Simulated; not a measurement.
TlBi2: equation of state with PBEsol

TlBi2:

```
Bi Tl
1.0
     5.70866    0.00000    0.00000
    -2.85433    4.94385    0.00000
     0.00000    0.00000    3.39376
Bi Tl
2 1
Direct
  0.33333 0.66667 0.50000
  0.66667 0.33333 0.50000
  0.00000 0.00000 0.00000
```

The cell is a database's computed one.

```yaml
Program: an electronic-structure code
Task: equation of state
Functional: PBEsol
Potentials_or_basis: all-electron LAPW, scalar-relativistic
Basis_error_allowed: 0.001 eV/atom
k_mesh: 6 × 6 × 8
Occupations: fermi-dirac, width 0.05 eV
Spin: no spin polarisation
```

```
Equilibrium volume                        : 30.56 Å³/atom
Bulk modulus at fixed shape and positions : 48 GPa
Pressure derivative of the bulk modulus   : 4.7
```

Energy against volume, from the lowest point:
```tsv
volume (Å³/atom)	energy (meV/atom)
30.011	1.45
30.650	0.00
31.289	2.44
31.927	8.33
32.566	17.31
33.204	29.01
33.843	43.13
```

All runs of the series together: 91 s on 2 threads of Arm Neoverse V2, with other jobs on the host.

Caveat: the cell was scaled at fixed shape and fractional positions, which overstates the stiffness of a crystal with free parameters, most of all of layers and chains.
